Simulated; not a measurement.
## Response of YHg to small distortions

```
CELL_PARAMETERS angstrom
3.68200 0.00000 0.00000
0.00000 3.68200 0.00000
0.00000 0.00000 3.68200
ATOMIC_POSITIONS crystal
Y 0.50000 0.50000 0.50000
Hg 0.00000 0.00000 0.00000
```

Atom numbers follow the list: Y1, Hg2.

The cell is COD entry 1523310, as deposited and not checked against the literature; nothing was relaxed.

Spin polarisation is left out, and whether a magnetic state lies lower isn't shown here.

Spin–orbit coupling is left out, though it moves levels of the heavy atoms by tenths of an eV or more.

Theory: DFT, PBE, all-electron LAPW, scalar-relativistic.

Sampling and basis: a Γ-centred 11×11×11 k mesh, Fermi–Dirac smearing of 0.08 eV, basis error target 0.25 meV/atom, no spin polarisation.

The unchanged cell is at 2.56 GPa.

In a metal, stresses and small energies carry noise from the k mesh.

x, y and z are the Cartesian axes of the cell as listed; fractional coordinates follow a strain, and an engineering shear is twice the off-diagonal strain component.

Q: With this change (z strained by +1 % at fixed volume), what becomes of the energy and stress?

A: Energy change under 1 meV/atom; stress change (xx, yy, zz, yz, xz, xy) 0.15, 0.15, -0.32, 0.00, 0.00, 0.00 GPa, compression positive.

With xy engineering shear strain of +3 %: energy change +3 meV/atom; stress change (xx, yy, zz, yz, xz, xy) 0.05, 0.05, 0.07, 0.00, 0.00, -1.19 GPa, compression positive.

Q: With this change (atom 1 (Y) moved by (0.1414, 0.1414, 0.0000) Å), what becomes of the energy and stress and forces?

A: Energy change +25 meV/atom; stress change (xx, yy, zz, yz, xz, xy) 0.64, 0.64, 0.88, 0.00, 0.00, 0.71 GPa, compression positive; change of the force on Y1 (-0.360, -0.360, 0.000) eV/Å.

Q: What force constant does this one finite step give for Y1 along its displacement (all its periodic images move with it)?

A: k = −ΔF·u/|u|² = 2.55 eV/Å², so the force pulls the atom back.

Run times: 4 timed runs behind this (inputs of 2 atoms) took 38 s to 2.6 min of wall time each, on one thread (processor not recorded). The program was a development build.
